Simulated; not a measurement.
Runs of the program on ZrSe2. Symmetry: P-3m1, No. 164, trigonal system. The conventional cell has a = 3.798 Å, b = 3.798 Å, c = 6.192 Å, α = 90.00°, β = 90.00°, γ = 120.00°. Around Zr (site symmetry -3m) lie 6 Se at 2.68 Å. Se (site symmetry 3m) has 3 Zr at 2.68 Å as nearest neighbours.

```tsv
task	level	cell	k mesh	cutoff (eV)	points for each segment of the path	mesh quality	gap on the mesh (eV)	pressure (GPa)	relaxed volume (Å³/atom)	largest force (eV/Å)
band structure	r2SCAN0	as given	4 × 4 × 3	500	4	coarse	1.97	1.0	-	0.02
band structure	r2SCAN	as given	8 × 8 × 5	500	14	not flagged	0.71	1.4	-	0.15
band structure	LDA	as given	8 × 8 × 5	420	14	not flagged	0.33	-3.2	-	0.08
relaxation of cell and atoms	LDA	relaxed	8 × 8 × 5	420	-	not flagged	-	0.0	(c)	-
relaxation of cell and atoms	BLYP	relaxed	8 × 8 × 5	420	-	not flagged	0.74	0.0	(d)	-
band structure	B3LYP	as given	4 × 4 × 3	420	4	coarse	1.52	(a)	-	0.21
band structure	HSE03	as given	4 × 4 × 3	420	4	coarse	0.92	1.2	-	0.05
band structure	r2SCAN50	as given	4 × 4 × 3	500	4	coarse	3.31	(b)	-	0.14
```

Alike in all rows: potentials or basis built-in PAW; no spin polarisation; smearing fermi-dirac 0.05 eV.

Fill in the values left out.

(a) 4.4; (b) 0.2; (c) 23.44; (d) 41.21.

Caveats: some runs use coarse meshes; the PAW data sets come from PBE, with cores solved anew for the run's functional, which leaves a small shift of forces and pressure; the k mesh misses the band edges, so the gap on the mesh is wider than the one along the path (some runs); the thresholds are loose for stress (some runs); the plane-wave basis is chosen anew once the cell has moved, so the energies of steps on either side of that aren't comparable (some runs); the volume moved by over 15 % (some runs); odd divisions of the mesh miss points on the zone boundary, where band edges often lie, so the gap on the mesh can be too wide (some runs); this functional lacks dispersion, which binds the layers, so the pressure and a relaxed spacing across them are unreliable, and here the layers came unbound (some runs).

A k mesh can miss the band edges, and the runs leave out spin-orbit coupling on Se, Zr.

Runs at the PBE level aren't shown here.

Run times: 8 timed runs behind this (inputs of 3 atoms) took 20 s to 16 min of wall time each (median 6 min), on 2 threads of Intel Xeon at 2.5 GHz (Skylake/Cascade Lake). Of these: LDA band structure, 20 s; r2SCAN band structure, 27 s; BLYP cell relaxation, 4.4 min; B3LYP band structure, 7.6 min; HSE03 band structure, 13 min; r2SCAN50 band structure, 16 min. Launch command: `dft run input.yaml --threads 2 --pin off --max-ram 5632MiB --backend cpu --events-out ev --progress --plain --runs-dir out`. The times give a sense of scale, and aren't a controlled comparison. The hosts were shared with other jobs. The program was a development build.
